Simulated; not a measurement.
**TiSi: energy from the work of forces and stress**

```yaml
crystal:
  lattice:
    - [3.61800, 0.00000, 0.00000]
    - [0.00000, 6.49200, 0.00000]
    - [0.00000, 0.00000, 4.97300]
  atoms:
    - { symbol: Ti, position: [0.00000, 0.50000, 0.00000] }
    - { symbol: Ti, position: [0.50000, 0.50000, 0.50000] }
    - { symbol: Ti, position: [0.50000, 0.00000, 0.50000] }
    - { symbol: Ti, position: [0.00000, 0.00000, 0.00000] }
    - { symbol: Si, position: [0.00000, 0.76600, 0.62500] }
    - { symbol: Si, position: [0.00000, 0.23400, 0.62500] }
    - { symbol: Si, position: [0.50000, 0.28800, 0.07800] }
    - { symbol: Si, position: [0.50000, 0.71200, 0.07800] }
```

All numbers below come from an electronic-structure code, DFT PBE, scalar-relativistic, plane waves, PAW.

Settings: cutoff 420 eV, Γ-centred mesh 10×6×8 on the computed 8-atom cell, Gaussian smearing of 0.10 eV; no spin polarisation.

At the start the stress (GPa, compression positive, xx yy zz yz xz xy) is 18.81 29.08 4.79 0.00 0.00 0.00 and the forces (eV/Å) are Ti1 (0.00, 0.00, -0.38); Ti2 (0.00, 0.00, 1.83); Ti3 (0.00, 0.00, -0.74); Ti4 (0.00, 0.00, 2.61); Si5 (0.00, -1.39, -1.26); Si6 (0.00, 1.39, -1.26); Si7 (0.00, -3.46, -0.40); Si8 (0.00, 3.46, -0.40). Each variant moves atoms by u and then strains the cell by ε, so an atom ends at (r + u)(1 + ε); shears are tensor components, each standing twice in ε. The starting volume is 116.81 Å³.

Variant 1: strain (xx yy zz yz xz xy, %) 0.73 -6.63 -1.99 0.00 0.00 0.00, moves (Å) Ti1 (0.000, 0.000, 0.001); Ti2 (0.000, 0.000, 0.045); Ti3 (0.000, 0.000, 0.058); Ti4 (0.000, 0.000, 0.099); Si5 (0.000, -0.131, 0.016); Si6 (0.000, 0.131, 0.016); Si7 (0.000, 0.036, -0.117); Si8 (0.000, -0.036, -0.117). There the stress is 40.18 47.10 16.33 0.00 0.00 0.00 GPa and the forces (eV/Å) are Ti1 (0.00, 0.00, 2.19); Ti2 (0.00, 0.00, 0.52); Ti3 (0.00, 0.00, -0.42); Ti4 (0.00, 0.00, 2.30); Si5 (0.00, 1.13, -2.04); Si6 (0.00, -1.13, -2.04); Si7 (0.00, -4.46, -0.26); Si8 (0.00, 4.46, -0.26).

Variant 2: strain (xx yy zz yz xz xy, %) -3.19 -3.66 -1.93 0.00 0.00 0.00, moves (Å) Ti1 (0.000, 0.000, -0.038); Ti2 (0.000, 0.000, 0.050); Ti3 (0.000, 0.000, -0.008); Ti4 (0.000, 0.000, -0.002); Si5 (0.000, 0.035, -0.011); Si6 (0.000, -0.035, -0.011); Si7 (0.000, -0.012, 0.011); Si8 (0.000, 0.012, 0.011). There the stress is 41.62 52.88 16.76 0.00 0.00 0.00 GPa and the forces (eV/Å) are Ti1 (0.00, 0.00, -0.33); Ti2 (0.00, 0.00, 1.63); Ti3 (0.00, 0.00, -1.38); Ti4 (0.00, 0.00, 3.70); Si5 (0.00, -2.09, -1.58); Si6 (0.00, 2.09, -1.58); Si7 (0.00, -3.70, -0.23); Si8 (0.00, 3.70, -0.23).

Variant 3: strain (xx yy zz yz xz xy, %) -0.48 0.22 1.37 -0.07 0.00 0.00, moves (Å) Ti1 (0.000, 0.064, 0.050); Ti2 (0.000, -0.162, 0.033); Ti3 (0.000, -0.115, -0.170); Ti4 (0.000, 0.033, 0.072); Si5 (0.000, 0.115, -0.110); Si6 (0.000, 0.033, -0.094); Si7 (0.000, -0.091, 0.196); Si8 (0.000, 0.124, 0.024). There the stress is 19.94 24.66 3.51 1.03 0.00 0.00 GPa and the forces (eV/Å) are Ti1 (0.00, -0.97, -0.52); Ti2 (0.00, 2.85, 2.05); Ti3 (0.00, 1.91, 0.03); Ti4 (0.00, 0.17, 0.90); Si5 (0.00, -3.28, -0.05); Si6 (0.00, -0.79, -0.36); Si7 (0.00, -1.57, -1.54); Si8 (0.00, 1.68, -0.51).

Variant 4: strain (xx yy zz yz xz xy, %) -1.83 -0.31 -1.79 0.00 0.08 0.00, moves (Å) Ti1 (-0.063, 0.000, -0.030); Ti2 (0.077, 0.000, 0.045); Ti3 (-0.077, 0.000, -0.016); Ti4 (0.016, 0.000, 0.014); Si5 (0.020, 0.028, 0.039); Si6 (0.020, -0.028, 0.039); Si7 (0.004, 0.000, -0.045); Si8 (0.004, 0.000, -0.045). There the stress is 26.95 38.83 9.85 0.00 -1.64 0.00 GPa and the forces (eV/Å) are Ti1 (2.04, 0.00, -0.21); Ti2 (-0.65, 0.00, 1.25); Ti3 (1.61, 0.00, -1.07); Ti4 (-0.15, 0.00, 3.39); Si5 (-0.49, -1.94, -1.55); Si6 (-0.49, 1.94, -1.55); Si7 (-0.93, -3.72, -0.12); Si8 (-0.93, 3.72, -0.12).

Question: Estimate each change of free energy from forces and stresses by the trapezoid rule along the path (r + tu)(1 + tε), t from 0 to 1, and compare with the computed change.

Answer: The derivative of the energy along the path is −F·u(1 + tε) for the atoms and −V σ(1 + tε)⁻¹ : ε for the cell, with F, σ and V taken at t (σ positive in compression; 1 eV/Å³ = 160.2 GPa). Averaging t = 0 and t = 1 gives, in meV per atom:
| variant | work on atoms | work on cell | sum | computed |
| --- | --- | --- | --- | --- |
| 1 | -6.4 | 228.1 | 221.7 | 218.9 |
| 2 | -11.1 | 234.9 | 223.8 | 220.5 |
| 3 | -11.8 | -2.1 | -13.9 | -17.9 |
| 4 | 25.9 | 58.9 | 84.8 | 83.3 |

The rule is exact for a quadratic energy surface and overshoots a term ct³ by c/2, so the difference between the last two columns measures the net anharmonic part along the path (terms of opposite sign can cancel, and the finite basis adds a little): 1 to 22 % here.

Timing: 5 timed runs behind this (PBE single point; inputs of 8 atoms) took 9.7 to 82 s of wall time each (median 55 s), on 1 to 2 threads of AMD EPYC 9R45 (Zen 5), where recorded. Launch command of the longest: `dft run input.yaml --threads 1 --pin off --max-ram 2560MiB --backend cpu --events-out ev --progress --plain --runs-dir out`. Some hosts were shared with other jobs. The program was a development build.
